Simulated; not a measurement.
The calculation used DFT PBE, scalar-relativistic, plane waves, PAW. Cutoff 420 eV, Γ-centred meshes of about 0.25 Å⁻¹ or finer for metals and 0.3 Å⁻¹ for insulators (2π included), Gaussian smearing. No spin polarisation. Cell and atoms relax within the symmetry of the start, first on a coarse mesh.

One candidate of a structure search for ZrC was built on the sites of a database cell of ZrCl (P-3m1), with a guessed size:

```cif
data_structure
_symmetry_space_group_name_H-M 'P-3m1'
_symmetry_Int_Tables_number 164
_cell_length_a 2.9014
_cell_length_b 2.9014
_cell_length_c 8.2939
_cell_angle_alpha 90.000
_cell_angle_beta 90.000
_cell_angle_gamma 120.000
_cell_volume 60.47
loop_
_atom_site_label
_atom_site_type_symbol
_atom_site_symmetry_multiplicity
_atom_site_Wyckoff_symbol
_atom_site_fract_x
_atom_site_fract_y
_atom_site_fract_z
_atom_site_occupancy
Zr1 Zr 2 d 0.66667 0.33333 0.63113 1
C1 C 2 d 0.66667 0.33333 0.18095 1
```

**Question.** What does it relax into?

**Answer.** It goes from P-3m1 at 15.1 Å³/atom to P6_3/mmc at 15.4 Å³/atom. Conventional cell: a = 3.891 Å, c = 4.707 Å. Around Zr lie 5 C at 2.25–2.35 Å; C is surrounded by 5 Zr at 2.25–2.35 Å.

```cif
data_structure
_symmetry_space_group_name_H-M 'P6_3/mmc'
_symmetry_Int_Tables_number 194
_cell_length_a 3.8907
_cell_length_b 3.8907
_cell_length_c 4.7072
_cell_angle_alpha 90.000
_cell_angle_beta 90.000
_cell_angle_gamma 120.000
_cell_volume 61.71
loop_
_atom_site_label
_atom_site_type_symbol
_atom_site_symmetry_multiplicity
_atom_site_Wyckoff_symbol
_atom_site_fract_x
_atom_site_fract_y
_atom_site_fract_z
_atom_site_occupancy
Zr1 Zr 2 c 0.66667 0.33333 0.75000 1
C1 C 2 d 0.66667 0.33333 0.25000 1
```

**Question.** Compare it with the best structure found for ZrC at this level.

**Answer.** It lies 263 meV/atom above the lowest cell, into which a measured cell (COD) also relaxes. That cell is of the rock salt type. Space group Fm-3m (No. 225), cubic, a = 4.709 Å. Zr has 6 C at 2.35 Å; C has 6 Zr at 2.35 Å. Counting C atoms around Zr (those within 1.25 times the shortest such distance or 1.15 times the sum of covalent radii), the guess's end has Zr 5 and the lowest cell has Zr 6. The lowest cell has 13.0 Å³/atom and no gap on its mesh; the guess's end has none either.

Trial moments fell under 0.15 μB along the way in P6_3/mmc; another start might hold them. The guess's end is held by its symmetry and can be a saddle point. Forms with larger cells weren't tried and may lie lower. Some candidate types were left out of the draw beforehand, so a known form may be missing.

Timing: 5 of the runs behind this (inputs of 2 to 4 atoms; 1 unconverged or failed) lasted 6.6 to 43 s of wall time each (median 14 s), on one thread of Arm Neoverse V1. Among them: PBE single point (4 atoms), 6.6 s; PBE cell relaxation (3 runs, 2 to 4 atoms), 13 to 20 s each. Launch command: `dft run input.yaml --threads 1 --pin off --max-ram 2560MiB --backend cpu --events-out ev --progress --plain --runs-dir out`. The times give a sense of scale, and aren't a controlled comparison. The hosts were shared, so the times are rough. The program was a development build.
